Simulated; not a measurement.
## Re-187 NMR of the central transition in BaReH₉

Cell: a Materials Project structure (computed, not necessarily an observed phase), taken as it stands.

Space group Cmcm (No. 63); a = 5.2075, b = 9.4072, c = 9.3657 Å.

| site | Wyckoff | site symmetry | x | y | z |
| --- | --- | --- | --- | --- | --- |
| Ba | 4a | 2/m.. | 0.0000 | 0.0000 | 0.0000 |
| Re | 4c | m2m | 0.5000 | 0.1841 | 0.2500 |
| H5 | 8f | m.. | 0.5000 | 0.1106 | 0.0853 |
| H9 | 16h | 1 | 0.7432 | 0.2500 | 0.3516 |
| H17 | 8g | ..m | 0.7136 | 0.0451 | 0.2500 |
| H21 | 4c | m2m | 0.5000 | 0.3624 | 0.2500 |

One atom of each set is listed; the run and its k-mesh use a cell of 22 atoms with edges of 5.38, 5.38, 9.37 Å.

Computed with an electronic-structure code: DFT, r2SCAN, plane waves and PAW, scalar-relativistic, 500 eV cutoff, Γ-centred 6×6×3 k-points, Fermi–Dirac smearing 0.02 eV.

Re-187 has I = 5/2 and Q = 2070 mb (Pyykkö 2018); at 9.4 T its Larmor frequency is ν₀ = 92.3 MHz (from the bare nuclear moment; shielding lowers the observed one by a per cent or two). Only the quadrupole interaction is simulated: positions count from each site's isotropic chemical shift, and shift anisotropy, dipolar and J coupling are left out.

Simulated pattern of one Re site (static powder, Gaussian broadening 500 kHz):

offset (kHz), height and a bar:
```
  -7567.0          0 
  -7267.3          1 
  -6967.6          9 ###
  -6667.9         19 ######
  -6368.2         24 #######
  -6068.5         24 #######
  -5768.7         25 ########
  -5469.0         26 ########
  -5169.3         27 ########
  -4869.6         27 ########
  -4569.9         28 #########
  -4270.2         29 #########
  -3970.5         31 #########
  -3670.7         32 ##########
  -3371.0         33 ##########
  -3071.3         35 ##########
  -2771.6         36 ###########
  -2471.9         38 ############
  -2172.2         41 ############
  -1872.4         44 #############
  -1572.7         47 ##############
  -1273.0         51 ###############
   -973.3         57 #################
   -673.6         66 ####################
   -373.9         82 #########################
    -74.2        100 ##############################
    225.6         95 ############################
    525.3         75 #######################
    825.0         53 ################
   1124.7         34 ##########
   1424.4         28 ########
   1724.1         26 ########
   2023.8         24 #######
   2323.6         23 #######
   2623.3         22 #######
   2923.0         21 ######
   3222.7         17 #####
   3522.4          7 ##
   3822.1          1 
   4121.8          0
```

(1) Which |C_Q| and η does the pattern imply?

Answers

(1) The pattern spans 10336 kHz before broadening and its centre of gravity is at -1378 kHz, which fixes P_Q; the places of the horns and steps fix η. That gives P_Q = 146 MHz, |C_Q| = 127 MHz and η = 0.97. The sign of C_Q can't be read from the pattern.

With ν_Q/ν₀ up to 0.21, terms beyond second order are no longer negligible.

The largest force is 0.3 eV/Å, so the atoms aren't at the calculated equilibrium and relaxing them would move these values. Spin–orbit coupling is left out, which by the program's warning shifts gradients at and beside heavy atoms such as Re by some per cent, and by up to a factor of two.

Hardware: 1 thread of Arm Neoverse N1 (aarch64; 8 cores open to the job, memory cap 2.5 GiB, no GPU), a shared host with a load of 0.4 a core. Wall time 1.7 min, CPU time 1.7 min, peak memory 1.1 GiB.
